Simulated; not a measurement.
# NbRh: density of states with r2SCAN+U

NbRh:

```xyz
2
Lattice="2.8420 0.0000 0.0000 0.0000 2.8420 0.0000 0.0000 0.0000 3.8090" Properties=species:S:1:pos:R:3 pbc="T T T"
Rh    1.4210    1.4210    1.9045
Nb    0.0000    0.0000    0.0000
```

```json
{"Program": "unnamed code", "Task": "density of states", "Functional": "r2SCAN", "Potentials or basis": "all-electron LAPW, scalar-relativistic", "Cutoff": "247 eV (chosen from the basis error)", "Basis error allowed": "0.001 eV/atom", "k mesh": "9 × 9 × 7", "Occupations": "fermi-dirac, width 0.05 eV", "Spin": "no spin polarisation", "Hubbard terms": "Nb d U = 2 eV, Rh d U = 2 eV"}
```

| Property | Result |
| --- | --- |
| Pressure | 5.0 GPa |
| Band gap on the k mesh | none (metal or under the smearing width) |

Stress tensor (GPa, compression positive):
```
3.57 0.00 0.00
0.00 3.57 0.00
0.00 0.00 7.73
```

Levels at points of the mesh, in eV from the Fermi level:
```csv
k point,band 25,band 26,band 27,band 28,band 29,band 30,band 31,band 32
"(0.00, 0.00, 0.00)",-2.60,-2.60,-1.14,-1.11,1.37,4.32,4.32,4.76
```

States per cell in windows of 0.5 eV (zero at the Fermi level; states under -8 eV left out):
| from (eV) | total |
| --- | --- |
| -8.0 | 0.00 |
| -7.5 | 0.01 |
| -7.0 | 0.04 |
| -6.5 | 0.08 |
| -6.0 | 0.19 |
| -5.5 | 1.02 |
| -5.0 | 1.95 |
| -4.5 | 1.60 |
| -4.0 | 1.25 |
| -3.5 | 1.18 |
| -3.0 | 1.50 |
| -2.5 | 1.34 |
| -2.0 | 0.92 |
| -1.5 | 0.88 |
| -1.0 | 1.08 |
| -0.5 | 0.95 |
| 0.0 | 0.75 |
| 0.5 | 0.67 |
| 1.0 | 0.45 |
| 1.5 | 1.22 |
| 2.0 | 0.73 |
| 2.5 | 0.93 |
| 3.0 | 0.82 |
| 3.5 | 1.16 |
| 4.0 | 0.69 |
| 4.5 | 0.32 |
| 5.0 | 0.27 |
| 5.5 | 0.21 |
| 6.0 | 0.21 |
| 6.5 | 0.25 |
| 7.0 | 0.38 |
| 7.5 | 0.31 |

Wall time 53 s on 1 thread of Arm Neoverse N1, on a shared host, peak memory 0.51 GiB.

Caveat: U is the effective U less J, on atomic orbitals that reach past the spheres; U without spin polarisation on a metal has little footing; the U is typed as a test and isn't derived for this compound; the density of states is complete only up to the lowest level of the last band computed.
